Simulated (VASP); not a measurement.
Runs of VASP 6.6.1 on HBr. The typed cell holds 2 atoms: a = 3.354 Å, b = 4.373 Å, c = 4.573 Å, α = 81.92°, β = 68.49°, γ = 67.45°. The cell comes from a database or a generator and needn't be the stable form of this composition.

```tsv
task	level	potentials or basis	k mesh	cutoff (eV)	smearing	cutoff of the response function	frequency points	empty bands	GW scheme	GW iterations	mesh quality	gap on the mesh (eV)	pressure (GPa)	largest force (eV/Å)
single point	PBE	VASP PAW PBE potentials, release 64 (Br_GW, H_GW)	4 × 3 × 3	450	gaussian 0.02 eV	-	-	-	-	-	coarse	1.55	0.6	1.24
single point	PBE	VASP PAW PBE potentials, release 64 (Br_GW, H_GW)	4 × 3 × 3	500	gaussian 0.02 eV	-	-	-	-	-	coarse	1.54	0.6	1.24
single point	PBE	VASP PAW PBE potentials, release 64 (Br_GW, H_GW)	4 × 3 × 3	400	gaussian 0.02 eV	-	-	-	-	-	coarse	(b)	0.5	(a)
single point	PBE	VASP PAW PBE potentials, release 64 (Br_GW, H_GW)	6 × 4 × 4	450	gaussian 0.02 eV	-	-	-	-	-	not flagged	1.55	0.2	0.85
```

Alike in all rows: no spin polarisation; cell as given.

**Question.** Fill in the values left out.

**Answer.** (a) 1.23; (b) 1.56.

Caveats: some runs use coarse meshes; an odd mesh through Γ misses points on the zone boundary, where band edges often lie (some runs); forces of over 1 eV/Å show positions far from the minimum, so gaps and moduli don't describe the material at rest (some runs).

A k mesh can miss the band edges, and the runs leave out spin-orbit coupling on Br.

Time and hardware: 4 timed runs behind this (PBE single point; inputs of 2 atoms) took 4 to 23 s of wall time each, on one MPI rank of various AMD EPYC and Intel Xeon processors. Launch command: `mpirun -np 1 vasp_std > vasp.out`. The hosts were shared, so the times are rough.
